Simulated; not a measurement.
**Vibrational response of YPt3 at 6 GPa**

Method: DFT PBEsol, scalar-relativistic, plane waves, PAW. Plane waves to 420 eV; Γ-centred k mesh 10×10×10; Fermi-Dirac smearing of 0.15 eV. No spin polarisation. Phonons by linear response, acoustic sum rule imposed.

The cell, relaxed at 6 GPa:
```
CELL_PARAMETERS angstrom
4.02564 0.00000 0.00000
0.00000 4.02564 0.00000
0.00000 0.00000 4.02564
ATOMIC_POSITIONS crystal
Y 0.00000 0.00000 0.00000
Pt 0.00000 0.50000 0.50000
Pt 0.50000 0.00000 0.50000
Pt 0.50000 0.50000 0.00000
```

In a metal, frequencies and elastic constants depend on the k mesh and the smearing, soft modes and shear constants most. Spin–orbit coupling is left out, which can shift energies with elements as heavy as these. Other phases may be more stable at this pressure.

Question: Is this structure stable against zone-centre distortions?

Answer: Yes, at Γ: no optical mode is imaginary. Strains and other wave vectors aren't tested by this run.

Question: List the optical modes at Γ (i marks imaginary ones).

Answer:
| frequency (cm⁻¹) | degeneracy |
| --- | --- |
| 132 | 3 |
| 136 | 3 |
| 215 | 3 |

Cost: 1 run of about 3.1 core-minutes, on Arm Neoverse V2 (shared hosts).